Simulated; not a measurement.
K4ZnP2 (R-3m) at 2 levels of theory

One geometry, relaxed with PBE; plane waves with PAW potentials, scalar-relativistic. No spin polarisation. Gaps are the least over mesh and band path; pressure is positive in compression.

```xyz
7
Lattice="2.8364 1.6376 8.7609 -2.8364 1.6376 8.7609 0.0000 -3.2752 8.7609" Properties=species:S:1:pos:R:3 pbc="T T T"
K     0.0000    0.0000    5.4834
K     0.0000    0.0000   20.7993
K     0.0000    0.0000   10.1479
K     0.0000    0.0000   16.1348
Zn    0.0000    0.0000    0.0000
P     0.0000    0.0000    2.2218
P     0.0000    0.0000   24.0609
```

| level | cutoff (eV) | k mesh | gap (eV) | pressure (GPa) |
| --- | --- | --- | --- | --- |
| PBE | 420 | 6×6×6 | 0.95 | 0.0 |

Q: What comes out on the same cell with PBEsol?

A:
```
 level  cutoff (eV)  k mesh  gap (eV)  pressure (GPa)
PBEsol          420   6×6×6      0.88            -0.9
```

The cell was found by a structure search, and a cell as deposited in COD relaxes into it.

Wall times with 7 atoms in the input, where recorded: PBE cell relaxation (4 runs), 32 to 92 s each; PBE single point, 1.9 min; PBEsol single point, 2 min. They ran on one thread of Arm Neoverse V2. This isn't a like-for-like benchmark. The hosts were shared, and the program was a development build.
